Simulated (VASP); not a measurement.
## InP: equation of state with PBE

The system is InP.

```
In P
1.0
     4.16811    0.00000    0.00000
    -2.08406    3.60969    0.00000
     0.00000    0.00000    6.83999
In P
2 2
Direct
  0.33333 0.66667 0.00020
  0.66667 0.33333 0.50020
  0.33333 0.66667 0.37480
  0.66667 0.33333 0.87480
```

Measurements of this composition are mostly on another form, of space group No. 216.

- Program: VASP 6.6.1
- Task: equation of state
- Functional: PBE
- Potentials or basis: VASP PAW PBE potentials, release 64 (In_d, P)
- Cutoff: 520 eV
- k mesh: 7 × 7 × 4
- Occupations: fermi-dirac, width 0.05 eV
- Spin: no spin polarisation
- Further INCAR settings: ALGO = Normal; EDIFF = 1e-07; NBANDS = 26

- Equilibrium volume: 26.44 Å³/atom
- Bulk modulus at fixed shape and positions: 59 GPa
- Pressure derivative of the bulk modulus: 4.6

Energy against volume, from the lowest point:
| volume (Å³/atom) | energy (meV/atom) |
| --- | --- |
| 24.184 | 41.94 |
| 24.699 | 23.93 |
| 25.213 | 11.30 |
| 25.728 | 3.48 |
| 26.242 | 0.00 |
| 26.757 | 0.39 |
| 27.272 | 4.23 |

All runs of the series together: 5 min on 1 thread of AMD EPYC 9R45 (Zen 5), with other jobs on the host.

Caveat: the cell was scaled at fixed shape and fractional positions, which overstates the stiffness of a crystal with free parameters, most of all of layers and chains.
